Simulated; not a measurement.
HPbBrO, one structure, two calculations

Cell: an entry of the Crystallography Open Database (COD), its atoms then relaxed with PBE in this cell.

Space group Pnma (No. 62); a = 7.3905, b = 4.0880, c = 10.0209 Å.

```
site  Wyckoff  site symmetry       x       y       z
   H       4c            .m.  0.2940  0.2500  0.3845
  Pb       4c            .m.  0.1973  0.2500  0.0861
  Br       4c            .m.  0.0541  0.7500  0.3212
   O       4c            .m.  0.3763  0.2500  0.4606
```

One atom of each set is listed.

First run. All values are calculated (DFT, PBE, plane waves and PAW, scalar-relativistic, 420 eV cutoff, Γ-centred 3×6×3 k-points, Fermi–Dirac smearing 0.02 eV), not measured.

```csv
site,V_zz (10²¹ V/m²),η
H,4.14,0.01
Pb,13.58,0.59
Br,4.03,0.43
O,10.05,0.05
```

Second run. The same atoms and settings, except that spin–orbit coupling is included (fully relativistic PAW files).

Problem. Given the first result, estimate the second.

Solution. 

| site | V_zz | η | change of V_zz |
| --- | --- | --- | --- |
| H | 4.13 | 0.01 | -0.01 |
| Pb | 13.25 | 0.65 | -0.33 |
| Br | 4.27 | 0.38 | +0.24 |
| O | 9.77 | 0.05 | -0.28 |

The largest change of V_zz is on Pb, from 13.58 to 13.25. In per cent, |V_zz| changes by 0 on H, -2 on Pb, +6 on Br, -3 on O (all sites that start above 0.5).

Timing: of two timed runs behind this (inputs of 16 atoms), the shorter took 50 s of wall time and the longer 2.6 min, on one thread of Intel Xeon Platinum 8559C (Emerald Rapids). Launch command: `dft run input.yaml --threads 1 --pin off --max-ram 3072MiB --backend cpu --events-out ev --progress --plain --runs-dir out`. The hosts were shared, and the program was a development build.
